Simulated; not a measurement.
Hf: the effect of functional

Hf:

```xyz
1
Lattice="-1.7806 1.7806 1.7806 1.7806 -1.7806 1.7806 1.7806 1.7806 -1.7806" Properties=species:S:1:pos:R:3 pbc="T T T"
Hf    0.0000    0.0000    0.0000
```

This isn't the form of Hf at room conditions, which is hcp.

The cell isn't the ideal one: volume scaled by 0.96.

Alike in all runs:

```yaml
Program: an electronic-structure code
Task: single point
Potentials_or_basis: all-electron LAPW, scalar-relativistic
Cutoff: 221 eV (chosen from the basis error)
Basis_error_allowed: 0.001 eV/atom
k_mesh: 10 × 10 × 10
Occupations: fermi-dirac, width 0.05 eV
Spin: no spin polarisation
```

| functional | pressure (GPa) |
| --- | --- |
| LDA | -9.6 |
| PBEsol | ? |
| r2SCAN | -1.8 |

What does the run with functional PBEsol give?

Pressure -5.7 GPa.

Timing: 3 timed runs behind this took 1.8 to 2.5 s of wall time each, on one thread of AMD EPYC 9R45 (Zen 5). The hosts were shared, so the times are rough. The program was a development build.
